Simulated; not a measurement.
Computed with DFT, PBE, PAW with the program's default frozen-core files, scalar-relativistic.

Each compound is held at the geometry listed; prototypes and MP cells needn't be known phases (conventional cell, sites, settings):

Li3Hg: Fm-3m, a = 6.56 Å, b = 6.56 Å, c = 6.56 Å, α = 90.00°, β = 90.00°, γ = 90.00°; Li 8c (0.250 0.750 0.750), Li 4b (0.500 0.000 0.000), Hg 4a (0.000 0.000 0.000); COD 1539517, reported, may be off; 11×11×11 k mesh, smearing 0.08 eV, no spin
Li3P: Fm-3m, a = 5.94 Å, b = 5.94 Å, c = 5.94 Å, α = 90.00°, β = 90.00°, γ = 90.00°; P 4a (0.000 0.000 0.000), Li 4b (0.500 0.000 0.000), Li 8c (0.250 0.750 0.750); D03 type, relaxed by us; 11×11×11 k mesh, smearing 0.05 eV, no spin
Li3Au: Fm-3m, a = 6.30 Å, b = 6.30 Å, c = 6.30 Å, α = 90.00°, β = 90.00°, γ = 90.00°; Li 8c (0.250 0.750 0.750), Li 4b (0.500 0.000 0.000), Au 4a (0.000 0.000 0.000); COD 1510223, reported; 10×10×10 k mesh, smearing 0.05 eV, no spin
Li3Pb: Fm-3m, a = 6.69 Å, b = 6.69 Å, c = 6.69 Å, α = 90.00°, β = 90.00°, γ = 90.00°; Li 4b (0.500 0.000 0.000), Li 8c (0.250 0.750 0.750), Pb 4a (0.000 0.000 0.000); COD 1523128, reported; 11×11×11 k mesh, smearing 0.05 eV, no spin
LiAg: I4_1/amd, a = 4.66 Å, b = 4.66 Å, c = 6.05 Å, α = 90.00°, β = 90.00°, γ = 90.00°; Li 4b (0.500 0.000 0.250), Ag 4a (0.000 0.500 0.250); MP-relaxed cell mp-1018026; 10×10×10 k mesh, smearing 0.08 eV, no spin
Li3Sb: Fm-3m, a = 6.56 Å, b = 6.56 Å, c = 6.56 Å, α = 90.00°, β = 90.00°, γ = 90.00°; Li 4b (0.500 0.000 0.000), Li 8c (0.250 0.750 0.750), Sb 4a (0.000 0.000 0.000); COD 1011380, reported, may be off; 9×9×9 k mesh, smearing 0.05 eV, no spin

Semilocal functionals give too small gaps and can close them; gaps under 0.4 eV may also close off the mesh.

Spin–orbit coupling is left out, though it moves levels of the heavy atoms by tenths of an eV or more.

The table gives the Bader charge on Li.

| compound | charge | gap |
| --- | --- | --- |
| Li3Hg (Fm-3m, site b) | +0.82 e | none |
| Li3P (Fm-3m, site b) | +0.84 e | 1.51 eV |
| Li3Au (Fm-3m, site c) | +0.83 e | none |
| Li3Pb (Fm-3m, site c) | +0.82 e | none |
| Li3P (Fm-3m, site c) | +0.83 e | 1.51 eV |
| LiAg (I4_1/amd) | +0.84 e | none |
| Li3Sb (Fm-3m, site b) | +0.85 e | 0.71 eV |

Timing: 6 timed runs behind this (inputs of 4 atoms) took 21 to 30 s of wall time each (median 27 s), on one thread of Arm Neoverse V2 (where recorded). Some hosts were shared, and the program was a development build.
